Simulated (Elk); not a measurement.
Crystal: BaBrF.

```xyz
6
Lattice="4.5080 0.0000 0.0000 0.0000 4.5080 0.0000 0.0000 0.0000 7.4410" Properties=species:S:1:pos:R:3 pbc="T T T"
Ba    0.0000    2.2540    6.0190
Ba    2.2540    0.0000    1.4220
Br    0.0000    2.2540    2.6066
Br    2.2540    0.0000    4.8344
F     2.2540    2.2540    0.0000
F     0.0000    0.0000    0.0000
```

Base run:

* Program: Elk 11.2.3 (patched build)
* Functional: LDA
* Potentials or basis: APW+lo
* rgkmax: 8
* k mesh: 6 × 6 × 4
* Occupations: fermi-dirac, width 0.05 eV
* Spin: no spin polarisation

Its results: band gap on the k mesh 4.63 eV, direct.

Question: The run is repeated on the same cell with these changes: functional from LDA to TB-mBJ. What comes out?

Answer: Band gap on the k mesh 6.21 eV, direct.

Caveats: spin-orbit coupling is left out, which moves the levels of the heavy elements; this is a model potential without an energy functional, so only levels have meaning (some runs).

Wall times with 6 atoms in the input: LDA band structure, 39 s; TB-mBJ band structure, 5 min. They ran on 8 threads of Intel Xeon 6975P-C (Granite Rapids). Launch command: `OMP_NUM_THREADS=8 elk`. Each time covers all that its run computed. The hosts were shared with other jobs, which can slow a run.
